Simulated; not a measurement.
# SiC (Moissanite 3C) (F-43m): a series of runs

One crystal, SiC (Moissanite 3C), is run at these levels: PBE; tasks: dielectric tensor, electric field gradients, Wannier functions.

Everything below comes from runs of the program. Logs are shortened: lines on timing, memory, paths and dates and some standing lists are left out, and cuts for length are marked.

**Experimental background.**

“Insight into the structural, elastic and electronic properties of a new orthorhombic 6O-SiC polytype”, 2020, pmc:7200658 quotes, for a bulk crystal of SiC: band gap 2.4 eV (indirect).

“Infrared properties of SiC particles”, 1999, arxiv:astro-ph/9903031 quotes, for a bulk crystal of SiC: high-frequency dielectric constant 6.49.

How close the calculation comes is told below.

## (1) The crystal as given

The structure is cubic, space group F-43m (No. 216). Conventional cell: a = 4.358 Å, b = 4.358 Å, c = 4.358 Å, α = 90.00°, β = 90.00°, γ = 90.00°. Si (site symmetry -43m) is surrounded by 4 C at 1.89 Å. C (site symmetry -43m) is surrounded by 4 Si at 1.89 Å.

## (2) Dielectric tensor, PBE

File input.yaml:

```yaml
crystal:
  lattice:
    - [0.0, 2.179, 2.179]
    - [2.179, 0.0, 2.179]
    - [2.179, 2.179, 0.0]
  atoms:
    - { symbol: Si, position: [0.0, 0.0, 0.0] }
    - { symbol: C, position: [0.75, 0.75, 0.75] }
kpoints:
  mp_grid: { grid: [10, 10, 10] }
scf:
  occupations: { method: fixed }
hamiltonian:
  xc: pbe
  pseudopotentials: { kind: all_electron, datasets: crystal }
output: {}
dielectric: {}
```

Potentials or basis: all-electron PAW datasets made for the crystal.

The run is started by

```bash
dft run input.yaml --threads 1 --pin off --max-ram 3072MiB --backend cpu --events-out ev --progress --plain --runs-dir out
```

The log of the run:

```text
Warning: RAYON_NUM_THREADS=1 ignored (pool sized by the plan → 1); use --threads N
hamiltonian.pseudopotentials.datasets: crystal makes datasets for this crystal and solves the spheres of its atoms anew in each pass: cutoff 380.0 eV, the density's 1520.0 eV; for an error of 0.50 meV an atom under PBE, 1.0 meV for the cell; an energy difference from a run of another recipe may be off by several times the error for the cell, under r2SCAN by more, where some 0.1 meV an atom stays at smaller errors; in a run that uses the all-electron wave functions in the spheres, carries its plane waves along with the cell (elastic.basis: deformed) or is on a recipe of such a run or, without exact exchange, of a hybrid, they include no finite-basis correction of the energy (for plane waves above the cutoff): energies differ from those of runs with it by up to 1.1 meV an atom at a dataset_error of 0.2 meV (4 under r2SCAN), and by more at a larger error or with an open f shell (one dataset_recipe, of a run without it, keeps both alike, but for a hybrid, which always has it); C in spheres of 0.958 Å, 4 of its electrons in bands; Si in spheres of 0.921 Å, 4 of its electrons in bands, 8 on its site; only band paths and densities of states list, in semicore columns, the levels of the semicore shells that are solved separately: 2s of Si, 2p of Si
Engine: dft, x86_64-unknown-linux-gnu
Pseudopotentials: kind: all_electron
Pseudopotential: Si, paw, valence charge 12, recommended cutoff 380 eV (normal), crystal/all_electron/pbe/scalar/gaussian/Si, Koelling and Harmon's equation, gaussian nucleus
Pseudopotential: C, paw, valence charge 4, recommended cutoff 380 eV (normal), crystal/all_electron/pbe/scalar/gaussian/C, Koelling and Harmon's equation, gaussian nucleus
Functional definition: PBE
  parameter kappa = 0.804
  parameter beta = 0.06672455060314922
  exchange = pbe_x(kappa = kappa, mu = beta*pi^2/3)
  correlation = pbe_c(beta = beta)
davidson cushion auto → on  (no smearing: the cushion is to keep the highest requested band from converging to the state above it; pin scf.eigensolver.cushion to override)
Crystal: 2 atoms, lattice volume = 20.692 Å³
Basis set: ecut = 380 eV, 331 PW (Γ), exchange–correlation on 40×40×40 points (8 copies of the dense FFT grid, shifted against one another)
Bands: 8, of which v1, the nominal top of the filled ones, is band 4 counted from 1 (3 counted from 0)
Symmetry: 24 space group operations
k-points: 171 of 1000 (irreducible under 4 space group operations, time reversal used)
Non-local potential: Si, projectors of the file, l = 0: 1, l = 1: 1
Non-local potential: C, projectors of the file, l = 0: 1, l = 1: 1
PAW form: soft (Blöchl's): semilocal exchange-correlation on the pseudo side does not see the compensation charge
PAW one-centre angular grid: Si, 110 points (default); XC on its mesh's 1867 points in the sphere
PAW one-centre angular grid: C, 110 points (default); XC on its mesh's 1955 points in the sphere
Initial density: superposition of atomic densities (neutral atoms: chi_scale 0, normalization atom)
Initial wavefunctions: pseudopotential atomic-orbital guess
Functional: x = pbe(κ = 0.804, μ = 0.2195149727645171), c = pbe(β = 0.06672455060314922)
iter 1 solved again at ethr=7.46e-2 eV; its pass at ethr=1.00e-1 eV (dr2=5.97e0 eV) is discarded
SCF iter   1: F=—  HF=-8931.122154 eV  |F-HF|=—  |Δ(HF+E_count)|=         —  Δρ=1.57e-1  dr2=6.02e0  ethr=7.46e-2  ⟨swp⟩=2.0  Hψ=9472  notcnv=0
preconditioner: auto → none  [insulator: Δε(μ)=3.379 eV  Ē_g=14.866 eV  n_scr=0 (ndim 8)  ℏωp=23.1 eV  f_vac=0.000  ε∞_Penn≈3.4]
iter 2 solved again at ethr=3.75e-3 eV; its pass at ethr=7.46e-2 eV (dr2=3.00e-1 eV) is discarded
SCF iter   2: F=—  HF=-8929.573313 eV  |F-HF|=—  |Δ(HF+E_count)|=    1.55e0  Δρ=4.90e-2  dr2=3.18e-1  ethr=3.75e-3  ⟨swp⟩=2.3  Hψ=7040  notcnv=0  defer=1
SCF iter   3: F=—  HF=-8929.517297 eV  |F-HF|=—  |Δ(HF+E_count)|=   5.60e-2  Δρ=1.72e-2  dr2=3.52e-2  ethr=3.75e-3  ⟨swp⟩=2.0  Hψ=3421  notcnv=0
SCF iter   4: F=—  HF=-8929.532518 eV  |F-HF|=—  |Δ(HF+E_count)|=   1.52e-2  Δρ=5.43e-3  dr2=4.43e-3  ethr=4.40e-4  ⟨swp⟩=2.0  Hψ=4275  notcnv=0
SCF iter   5: F=—  HF=-8929.534451 eV  |F-HF|=—  |Δ(HF+E_count)|=   1.93e-3  Δρ=9.73e-4  dr2=1.56e-4  ethr=5.54e-5  ⟨swp⟩=2.7  Hψ=3557  notcnv=0
SCF iter   6: F=—  HF=-8929.534567 eV  |F-HF|=—  |Δ(HF+E_count)|=   1.16e-4  Δρ=1.14e-4  dr2=1.25e-6  ethr=1.95e-6  ⟨swp⟩=3.0  Hψ=4894  notcnv=0
SCF iter   7: F=—  HF=-8929.534568 eV  |F-HF|=—  |Δ(HF+E_count)|=   6.73e-7  Δρ=6.61e-6  dr2=3.30e-9  ethr=1.56e-8  ⟨swp⟩=3.0  Hψ=4676  notcnv=0
SCF iter   8: F=—  HF=-8929.534568 eV  |F-HF|=—  |Δ(HF+E_count)|=   5.86e-9  Δρ=1.23e-6  dr2=1.96e-10  ethr=4.12e-11  ⟨swp⟩=3.1  Hψ=4716  notcnv=0
SCF iter   9: F=-8929.534568 eV  HF=-8929.534568 eV  |F-HF|=1.82e-12  |Δ(HF+E_count)|=  1.82e-11  Δρ=3.53e-8  dr2=1.31e-13  ethr=2.45e-12  ⟨swp⟩=2.9  Hψ=3695  notcnv=0
SCF 1 converged in 9 iterations: F = -8929.534568 eV  dr2 = 1.31e-13
the response reads at least the filled bands of the reference SCF and the lowest empty band at each k-point, and that SCF's band table does not vouch for those bands. The notice of the band table in this run's record says why
NSCF: frozen V_eff on 2 k-points
DFPT response loops at Γ: preconditioner auto → none (the input reference at scf.mixing.eps_inf says where Resta's filter doesn't serve); β = 0.50; Broyden in place of MSR1
WARN: field response: ε∞, Z* and everything formed from them stand on the 10×10×10 k-mesh, whose period is 15.16 times the interband length at k = (0.0000, -0.5000, -0.5000), direct gap 4.546 eV, 14 or more, which is no proof that they serve; points inside a basis were not begun: none includes the bands' part inside the spheres of datasets made for the crystal
SCF converged after 9 iterations
Free energy (F): -8929.534568 eV
Harris-Foulkes:  -8929.534568 eV  (|F-HF|=1.82e-12)
Internal energy: -8929.534568 eV  (E = F + TS)
E sigma→0 (E₀):  -8929.534568 eV
Past the cutoff: waves up to 1.5 times it would add -0.000237 eV an atom, which no energy here includes
By the cutoff:   a pressure is off by up to 0.026 GPa (6 times that energy over an atom's volume, and 0.004 GPa: a bound that held against runs at twice the plane waves)
Past the cutoffs: a stress includes 0.0066 GPa for waves and charges beyond them
In the spheres:  the bands' charges fall short by 3.5e-7 e at most (sound up to 1e-3), those of shells solved beside the bands by 8.1e-8 e (sound up to 5e-4)
Fermi energy:    10.759247 eV
--- Per-component energies (eV) ---
  E_band       = 38.917564
  E_kinetic    = 121.325570
  E_local      = -1506.364545  (includes V_loc(G=0)·N_el)
  E_nonlocal   = 15.529063
  E_hartree    = 655.383965
  E_xc         = -86.536266
  E_vxc        = -109.948447  (∫ρ·V_xc dr)
  E_paw        = -10397.415438  (= ΣΔE_a)
  E_vpaw       = -3400.062112  (= ΣTr[D̂ρ^β])
  E_ewald      = -1339.127024
  E_smearing   = -0.000000  (= −TS)
  E_closure    = 3607.670107  (closes the sum)
  Σ components = -8929.534568   (vs F -8929.534568, Δ=0.00e0)
  The terms above E_closure are by the made datasets' own strengths, without shells solved beside the bands.
--- Band table (eV; the first three rows and the last of 171) ---
  k-point 0: bands = ["-4.6460", "10.7592", "10.7592", "10.7592", "16.9817", "18.0620", "18.0620", "18.0620"]
  k-point 1: bands = ["-4.4507", "9.7500", "10.6253", "10.6253", "17.2450", "18.3050", "18.3050", "18.3346"]
  k-point 2: bands = ["-3.8732", "7.6299", "10.3179", "10.3179", "16.9569", "18.6643", "18.6643", "19.5338"]
  k-point 170: bands = ["0.3435", "3.6646", "5.5946", "6.9090", "15.9094", "19.2392", "20.6229", "21.5038"]
--- Dielectric response (ions clamped): 1 representative field direction + reference, on 171 of 1000 k-points (Σ response iterations 9) ---
  k mesh reduced under 4 symmetry operations, with k and −k counted as one. Each operation leaves every solved perturbation unchanged. A smaller set is not considered because the run solves the response to a homogeneous field
  ε∞ (high-frequency dielectric tensor):
        6.975188     0.000000     0.000000
       -0.000000     6.975188     0.000000
        0.000000     0.000000     6.975188
  Born effective charges Z* (e; rows j = field, columns β = displacement):
    site 0:
         2.71374    0.00000    0.00000
         0.00000    2.71374   -0.00000
        -0.00000   -0.00000    2.71374
    site 1:
        -2.71374   -0.00000   -0.00000
        -0.00000   -2.71374    0.00000
         0.00000    0.00000   -2.71374
  Z* charge neutrality: 5.675e-5 e pre-enforcement
  k-mesh period / interband length: 30.8 Å / 2.03 Å = 15.16 at k = (0.0000, -0.5000, -0.5000), direct gap 4.546 eV — 14 or more, which is no proof of convergence
```

Run time: 2 min. Hardware: 1 thread of Intel Xeon at 2.50GHz (Skylake/Cascade Lake), shared host; peak memory 0.76 GiB.

What came out:

```
Free energy                             : -8929.5346 eV
Band gap on the k mesh                  : 1.36 eV, indirect (least direct gap 4.55 eV)
Electronic dielectric tensor (diagonal) : 6.98
Born charges (mean of the diagonal)     : Si +2.71; C -2.71 e
```

Levels at points of the mesh, in eV from the valence-band top:
```tsv
k point	band 2	band 3	band 4	band 5	band 6	band 7
(0.00, 0.00, 0.00)	0.00	0.00	0.00	6.22	7.30	7.30
(0.00, 0.00, -0.50)	-8.54	-1.05	-1.05	5.43	7.22	7.22
(0.00, -0.50, -0.50)	-7.80	-3.19	-3.19	1.36	4.32	14.02
(-0.50, 0.00, 0.00)	-8.54	-1.05	-1.05	5.43	7.22	7.22
(-0.50, 0.00, -0.50)	-7.80	-3.19	-3.19	1.36	4.32	14.02
```

Electronic dielectric tensor:
```
6.98 0.00 0.00
0.00 6.98 0.00
0.00 0.00 6.98
```

Born effective charge tensors (e):
atom 1, Si
```
2.71 0.00 0.00
0.00 2.71 0.00
0.00 0.00 2.71
```
atom 2, C
```
-2.71  0.00  0.00
 0.00 -2.71  0.00
 0.00  0.00 -2.71
```

## (3) Electric field gradients, PBE

Changes to input.yaml since step 2:

```diff
@@ -11,3 +11,3 @@
 scf:
-  occupations: { method: fixed }
+  occupations: { method: fermi_dirac, width: 0.05 }
 hamiltonian:
@@ -15,3 +15,6 @@
   pseudopotentials: { kind: all_electron, datasets: crystal }
-output: {}
-dielectric: {}
+output:
+  forces: true
+  stress: true
+  eigenvalues: true
+  efg: {}
```

Potentials or basis: all-electron PAW datasets made for the crystal.

The run is started by

```bash
dft run input.yaml --threads 1 --pin off --max-ram 3072MiB --backend cpu --events-out ev --progress --plain --runs-dir out
```

The log of the run:

```text
Warning: RAYON_NUM_THREADS=1 ignored (pool sized by the plan → 1); use --threads N
hamiltonian.pseudopotentials.datasets: crystal makes datasets for this crystal and solves the spheres of its atoms anew in each pass: cutoff 340.0 eV, the density's 1700.0 eV; for an error of 0.50 meV an atom under PBE, 1.0 meV for the cell; an energy difference from a run of another recipe may be off by several times the error for the cell, under r2SCAN by more, where some 0.1 meV an atom stays at smaller errors; C in spheres of 0.958 Å, 4 of its electrons in bands; Si in spheres of 0.921 Å, 4 of its electrons in bands, 8 on its site; only band paths and densities of states list, in semicore columns, the levels of the semicore shells that are solved separately: 2s of Si, 2p of Si
[... 2 set-up lines as earlier in the session ...]
Pseudopotential: Si, paw, valence charge 12, recommended cutoff 340 eV (normal), crystal/all_electron/pbe/scalar/gaussian/Si, Koelling and Harmon's equation, gaussian nucleus
Pseudopotential: C, paw, valence charge 4, recommended cutoff 340 eV (normal), crystal/all_electron/pbe/scalar/gaussian/C, Koelling and Harmon's equation, gaussian nucleus
[... 5 set-up lines as earlier in the session ...]
Crystal: 2 atoms, lattice volume = 20.692 Å³
Basis set: ecut = 340 eV, 283 PW (Γ), exchange–correlation on 48×48×48 points (8 copies of the dense FFT grid, shifted against one another)
Bands: 8, of which v1, the nominal top of the filled ones, is band 4 counted from 1 (3 counted from 0)
[... 1 set-up line as earlier in the session ...]
Space group: F-43m (ITA 216), of the structure as read, at distance tolerance 2.7e-5 Å
k-points: 47 of 1000 (time reversal used)
[... 8 set-up lines as earlier in the session ...]
iter 1 solved again at ethr=7.46e-2 eV; its pass at ethr=1.00e-1 eV (dr2=5.97e0 eV) is discarded
SCF iter   1: F=—  HF=-8931.122061 eV  |F-HF|=—  |Δ(HF+E_count)|=         —  Δρ=1.57e-1  dr2=6.02e0  ethr=7.46e-2  ⟨swp⟩=2.0  Hψ=2253  notcnv=0
preconditioner: auto → none  [insulator: Δε(μ)=3.379 eV  Ē_g=14.867 eV  σ=0.050 eV  W_gap=1.00  n_scr=0 (ndim 8)  ℏωp=23.1 eV  f_vac=0.000  D(μ)=0.00/eV (n_scr^D=0)  ε∞_Penn≈3.4]
iter 2 solved again at ethr=3.79e-3 eV; its pass at ethr=7.46e-2 eV (dr2=3.04e-1 eV) is discarded
SCF iter   2: F=—  HF=-8929.573192 eV  |F-HF|=—  |Δ(HF+E_count)|=    1.55e0  Δρ=4.90e-2  dr2=3.18e-1  ethr=3.79e-3  ⟨swp⟩=2.5  Hψ=1742  notcnv=0  defer=2
SCF iter   3: F=—  HF=-8929.516877 eV  |F-HF|=—  |Δ(HF+E_count)|=   5.63e-2  Δρ=1.73e-2  dr2=3.55e-2  ethr=3.79e-3  ⟨swp⟩=2.4  Hψ=778  notcnv=0
SCF iter   4: F=—  HF=-8929.532443 eV  |F-HF|=—  |Δ(HF+E_count)|=   1.56e-2  Δρ=5.32e-3  dr2=4.33e-3  ethr=4.43e-4  ⟨swp⟩=2.0  Hψ=978  notcnv=0  defer=1
SCF iter   5: F=—  HF=-8929.534274 eV  |F-HF|=—  |Δ(HF+E_count)|=   1.83e-3  Δρ=9.80e-4  dr2=1.61e-4  ethr=5.41e-5  ⟨swp⟩=2.9  Hψ=688  notcnv=0  defer=1
SCF iter   6: F=—  HF=-8929.535407 eV  |F-HF|=—  |Δ(HF+E_count)|=   1.13e-3  Δρ=3.16e-4  dr2=4.70e-6  ethr=2.01e-6  ⟨swp⟩=3.0  Hψ=970  notcnv=0
SCF iter   7: F=—  HF=-8929.535420 eV  |F-HF|=—  |Δ(HF+E_count)|=   1.24e-5  Δρ=5.28e-5  dr2=6.31e-8  ethr=5.88e-8  ⟨swp⟩=2.1  Hψ=570  notcnv=0
SCF iter   8: F=-8929.535420 eV  HF=-8929.535420 eV  |F-HF|=1.08e-9  |Δ(HF+E_count)|=   5.48e-7  Δρ=4.36e-6  dr2=4.16e-9  ethr=7.88e-10  ⟨swp⟩=3.0  Hψ=759  notcnv=0
SCF 1 converged in 8 iterations: F = -8929.535414 eV  dr2 = 4.16e-9
  Residual-converged pass: ⟨swp⟩=3.0  Hψ=691  notcnv=0  max |occ|·‖R‖ = 5.2e-6 eV (tolerance 5.3e-6 eV)  dr2=4.53e-9  dr2_onsite=1.94e-9  max |Δocc| = 4.3e-12
SCF converged after 8 iterations
Free energy (F): -8929.535414 eV
Harris-Foulkes:  -8929.535414 eV  (|F-HF|=1.08e-9)
Internal energy: -8929.535414 eV  (E = F + TS)
E sigma→0 (E₀):  -8929.535414 eV
Entropy (-TS):   -0.000000 eV (-0.000 meV/atom)
Past the cutoff: the bands carry plane waves up to 1.75 times it, of which those up to 1.5 times it add -0.000331 eV an atom, each by itself; the spheres take 0.000175 eV an atom off the energy for waves past 1.75 times it
By the cutoff:   a pressure is off by up to 0.008 GPa (1.2 times the spheres' own share and the shells' term, over an atom's volume, and 0.004 GPa: a bound that held against runs at twice the plane waves)
Past the cutoffs: a stress includes 0.0034 GPa for waves and charges beyond them, in addition to the slope of what the spheres take
In the spheres:  the bands' charges fall short by 6.8e-7 e at most (sound up to 1e-3), those of shells solved beside the bands by 8.1e-8 e (sound up to 5e-4)
Fermi energy:    11.457477 eV
--- Per-component energies (eV) ---
  E_band       = 38.916914
  E_kinetic    = 121.325248
  E_local      = -1506.365438  (includes V_loc(G=0)·N_el)
  E_nonlocal   = 15.528973
  E_hartree    = 655.384474
  E_xc         = -86.536234
  E_vxc        = -109.948217  (∫ρ·V_xc dr)
  E_paw        = -10397.420176  (= ΣΔE_a)
  E_vpaw       = -3400.067743  (= ΣTr[D̂ρ^β])
  E_ewald      = -1339.127024
  E_smearing   = -0.000000  (= −TS)
  E_closure    = 3607.674763  (closes the sum)
  Σ components = -8929.535414   (vs F -8929.535414, Δ=0.00e0)
  The terms above E_closure are by the made datasets' own strengths, without shells solved beside the bands.
--- Forces (eV/Å), atoms counted from 1 ---
  atom   1  Si    -0.00000000     0.00000000     0.00000000
  atom   2  C      0.00000000    -0.00000000     0.00000000
  max |Σ_I F_I| component: 1.67e-16 eV/Å
--- Stress (GPa, compression-positive) ---
        3.276894      -0.000000      -0.000000
        0.000000       3.276894       0.000000
        0.000000       0.000000       3.276894
  P = ⅓ Tr σ = 3.2769 GPa (32.769 kbar)
  It holds what live shells' own plane waves past their cutoff add
--- PAW observables at the nuclei: V_zz in 10²¹ V/m², potentials from the cell's mean, atoms counted from 1 ---
  atom   1  Si V_zz =    -0.000000   η = 0.0000   by run symmetry: forbidden
            electrostatic potential = -1361.963932 V   contact ρ = 12815.938451 e/Å³
  atom   2  C  V_zz =    -0.000000   η = 0.0000   by run symmetry: forbidden
            electrostatic potential = -418.664755 V   contact ρ = 867.043869 e/Å³
--- Band table (eV; the first three rows and the last of 47) ---
  k-point 0: bands = ["-4.6459", "10.7589", "10.7589", "10.7589", "16.9819", "18.0619"]
  k-point 1: bands = ["-4.4505", "9.7497", "10.6250", "10.6250", "17.2451", "18.3050"]
  k-point 2: bands = ["-3.8731", "7.6297", "10.3176", "10.3176", "16.9570", "18.6642"]
  k-point 46: bands = ["0.5791", "3.6211", "5.9635", "6.1851", "15.4435", "18.8122"]
```

Wall time 12 s (1 thread of Intel Xeon at 2.50GHz (Skylake/Cascade Lake), shared host); peak memory 0.38 GiB.

What came out:

```
Free energy            : -8929.5354 eV
Pressure               : 3.3 GPa
Band gap on the k mesh : 1.36 eV, indirect (least direct gap 4.55 eV)
```

(Continued in part 2 of 2.)
